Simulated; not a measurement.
Crystal: TePd.

```
Te Pd
1.0
     4.15210    0.00000    0.00000
    -2.07605    3.59582    0.00000
     0.00000    0.00000    5.67190
Te Pd
2 2
Direct
  0.66667 0.33333 0.75000
  0.33333 0.66667 0.25000
  0.00000 0.00000 0.50000
  0.00000 0.00000 0.00000
```

Base run:

```yaml
Program: an electronic-structure code
Functional: PBEsol
Potentials_or_basis: all-electron LAPW, scalar-relativistic
Cutoff: 237 eV (chosen from the basis error)
Basis_error_allowed: 0.002 eV/atom
k_mesh: 7 × 7 × 5
Occupations: fermi-dirac, width 0.05 eV
Spin: no spin polarisation
```

Its results: pressure -0.7 GPa.

The run is repeated on the same cell with these changes: functional from PBEsol to LDA. What comes out?

Pressure -3.4 GPa.

LDA binds more tightly than PBEsol, so the same cell stands under less pressure.

Wall times with 4 atoms in the input: LDA band structure, 28 s; PBEsol band structure, 28 s. They ran on 2 threads of Arm Neoverse V1. This isn't a like-for-like benchmark. The hosts were shared, and the program was a development build.
